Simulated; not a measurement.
Method: DFT PBE, scalar-relativistic, plane waves, PAW. All cells share a 420 eV cutoff and Γ-centred k meshes spaced at most 0.3 Å⁻¹ (0.19 for metals, 2π included).

Temperature and zero-point effects are left out. Larger cells and other orderings weren't all tried, so the list isn't exhaustive. For metals, differences of a few meV/atom aren't resolved. No run is spin-polarised.

5 distinct structures were compared, and only named types are asked about.

(1) Which is lower for NiGe, the MnP (Ni on Mn sites) or the NaTl (B32) structure, and by how much?

(2) Which is lower for NiGe, the AuCd (B19) or the MnP (Ni on Mn sites) structure, and by how much?

(3) Which is lower for NiGe, the AuCd (B19) or the caesium chloride structure, and by how much?

Answers

(1) The MnP (Ni on Mn sites) structure, by 483 meV/atom. It takes 13.7 Å³/atom against 13.8.

(2) The MnP (Ni on Mn sites) structure, by 240 meV/atom. It takes 13.7 Å³/atom against 13.3.

(3) The AuCd (B19) structure, by 8 meV/atom. It takes 13.3 Å³/atom against 13.2.

Time and hardware: 10 of the runs behind this (PBE cell relaxation) needed 5.7 s to 11 min of wall time each (median 1.7 min), on 1 to 2 threads of various AMD EPYC, Arm Neoverse and Intel Xeon processors (where recorded). Some hosts were shared with other jobs. The program was a development build.
